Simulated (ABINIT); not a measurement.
# WO3 in ABINIT: convergence with k mesh

Crystal: WO3.

```
W O
1.0
     3.80620    0.00000    0.00000
     0.00000    3.80620    0.00000
     0.00000    0.00000    3.80620
W O
1 3
Direct
  0.00000 0.00000 0.00000
  0.50000 0.00000 0.00000
  0.00000 0.50000 0.00000
  0.00000 0.00000 0.50000
```

The cell comes from a database or a generator and needn't be the stable form of this composition.

```yaml
Program: ABINIT 10.8.3 (patched build)
Task: single point
Functional: PBE
Potentials_or_basis: JTH PAW PBE v2.0
Cutoff: 626 eV
k_mesh: 1 × 1 × 1
Occupations: gaussian, width 0.1 eV
Spin: no spin polarisation
```

These are the settings of the first run; the series varies k mesh, with any setting tied to it.

Hardware: 1 thread of Arm Neoverse V1, with other jobs on the host.

| k mesh | energy less the tightest run, at zero smearing (meV/atom) | pressure (GPa) | SCF cycles | CPU time (s) | peak memory (GiB) |
| --- | --- | --- | --- | --- | --- |
| 1 × 1 × 1 | 6364.00 | 67.55 | 49 | 22 | 0.1 |
| 2 × 2 × 2 | 421.84 | 7.58 | 24 | 15 | 0.1 |
| 3 × 3 × 3 | 74.53 | 5.22 | 19 | 15 | 0.11 |
| 4 × 4 × 4 | 17.71 | 4.95 | 20 | 24 | 0.11 |
| 5 × 5 × 5 | 4.81 | 4.90 | 18 | 24 | 0.11 |
| 6 × 6 × 6 | 1.46 | 4.89 | 19 | 40 | 0.12 |
| 7 × 7 × 7 | 0.52 | 4.90 | 22 | 48 | 0.12 |
| 9 × 9 × 9 | 0.06 | 4.90 | 16 | 59 | 0.14 |
| 10 × 10 × 10 | 0.00 | 4.90 | 16 | 89 | 0.17 |

Against the tightest run, the energy stays within 1 meV/atom from 7 × 7 × 7 on; the pressure stays within 0.1 GPa from 4 × 4 × 4 on. Meshes of other sizes hit other points, so gaps and Fermi surfaces needn't settle smoothly. The tightest run that finished is the yardstick and may itself not be fully converged.

Caveat, for the tightest run too: spin-orbit coupling is left out, which moves the levels of the heavy elements; the atomic spheres overlap.
